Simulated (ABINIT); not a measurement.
**NbB2: equation of state with WC**

NbB2:

```
CELL_PARAMETERS angstrom
3.08600 0.00000 0.00000
-1.54300 2.67255 0.00000
0.00000 0.00000 3.30600
ATOMIC_POSITIONS crystal
Nb 0.00000 0.00000 0.00000
B 0.66667 0.33333 0.50000
B 0.33333 0.66667 0.50000
```

```json
{
  "Program": "ABINIT 10.8.3 (patched build)",
  "Task": "equation of state",
  "Functional": "WC",
  "Potentials or basis": "JTH PAW PBE v2.0",
  "Cutoff": "408 eV",
  "k mesh": "10 × 10 × 8",
  "Occupations": "fermi-dirac, width 0.05 eV",
  "Spin": "no spin polarisation"
}
```

```yaml
Equilibrium_volume: 9.14 Å³/atom
Bulk_modulus_at_fixed_shape_and_positions: 300 GPa
Pressure_derivative_of_the_bulk_modulus: 3.9
```

Energy against volume, from the lowest point:
| volume (Å³/atom) | energy (meV/atom) |
| --- | --- |
| 8.543 | 40.47 |
| 8.725 | 18.80 |
| 8.907 | 5.50 |
| 9.089 | 0.00 |
| 9.271 | 1.40 |
| 9.452 | 9.15 |
| 9.634 | 22.58 |

Run time: 89 s on 1 thread of Arm Neoverse V2, on a shared host, peak memory 0.14 GiB.

Caveat: the cutoff is too short for stress, so the log's stress isn't used; pressures at fixed basis lie under the slope of the energies; the cell was scaled at fixed shape and fractional positions, which overstates the stiffness of a crystal with free parameters, most of all of layers and chains; the PAW data sets were made with another functional, which shifts forces and pressure a little; the atomic spheres overlap.
